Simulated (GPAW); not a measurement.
**HfRu in GPAW: convergence with plane-wave cutoff (eV)**

Input of the first run (plane-wave cutoff (eV) 200); the others differ in this setting and in those tied to it:

run.py

```python
from ase.dft.bandgap import bandgap
from ase.io import read, write
from ase.units import GPa
from gpaw import GPAW, PW

atoms = read('HfRu.xyz')

calc = GPAW(mode=PW(200),
            xc='PBE',
            kpts={'size': (8, 8, 8), 'gamma': True},
            occupations={'name': 'fermi-dirac', 'width': 0.05},
            nbands=27,
            convergence={'density': 1e-05, 'energy': 1e-05},
            maxiter=100,
            txt='gpaw.txt')
atoms.calc = calc
energy = atoms.get_potential_energy()
forces = atoms.get_forces()
stress = atoms.get_stress()
calc.write('gs.gpw')
write('result.traj', atoms)
print(f'Energy: {energy:.6f} eV')
print('Forces (eV/A):')
print(forces.round(4))
print('Stress (GPa):', (stress / GPa).round(3))
print('Fermi level:', round(calc.get_fermi_level(), 4), 'eV')
print(f'Gap: {bandgap(calc)[0]:.4f} eV, direct: {bandgap(calc, direct=True)[0]:.4f} eV')
```

Contents of HfRu.xyz:

```xyz
2
Lattice="3.2330000000 0.0000000000 0.0000000000 0.0000000000 3.2330000000 0.0000000000 0.0000000000 0.0000000000 3.2330000000" Properties=species:S:1:pos:R:3 pbc="T T T"
Hf     0.0000000000      0.0000000000      0.0000000000
Ru     1.6165000000      1.6165000000      1.6165000000
```

Potentials or basis: GPAW PAW data sets (gpaw-data 1.2.1), pw.

The run is started by

```bash
$ OMP_NUM_THREADS=1 python run.py
```

Hardware: 1 thread of Intel(R) Xeon(R) Platinum 8488C (Sapphire Rapids), with other jobs on the host.

| plane-wave cutoff (eV) | energy less the tightest run, at zero smearing (meV/atom) | pressure (GPa) | SCF cycles | CPU time (s) | peak memory (GiB) |
| --- | --- | --- | --- | --- | --- |
| 200 | 693.48 | -3.85 | 10 | 6.1 | 0.13 |
| 250 | 430.11 | -5.07 | 10 | 6.7 | 0.13 |
| 300 | 226.94 | -3.29 | 10 | 7.7 | 0.14 |
| 350 | 104.33 | -0.77 | 10 | 8.4 | 0.14 |
| 400 | 45.20 | 1.05 | 10 | 9.1 | 0.14 |
| 500 | 8.91 | 2.48 | 10 | 15 | 0.16 |
| 600 | 1.83 | 2.80 | 10 | 13 | 0.16 |
| 800 | 0.06 | 2.90 | 10 | 25 | 0.2 |
| 1000 | 0.00 | 2.91 | 10 | 27 | 0.21 |

Against the tightest run, the energy stays within 1 meV/atom from 800 on; the pressure stays within 0.1 GPa from 800 on. The tightest run that finished is the yardstick and may itself not be fully converged.

Spin-orbit coupling is left out, which matters for the levels of Hf.
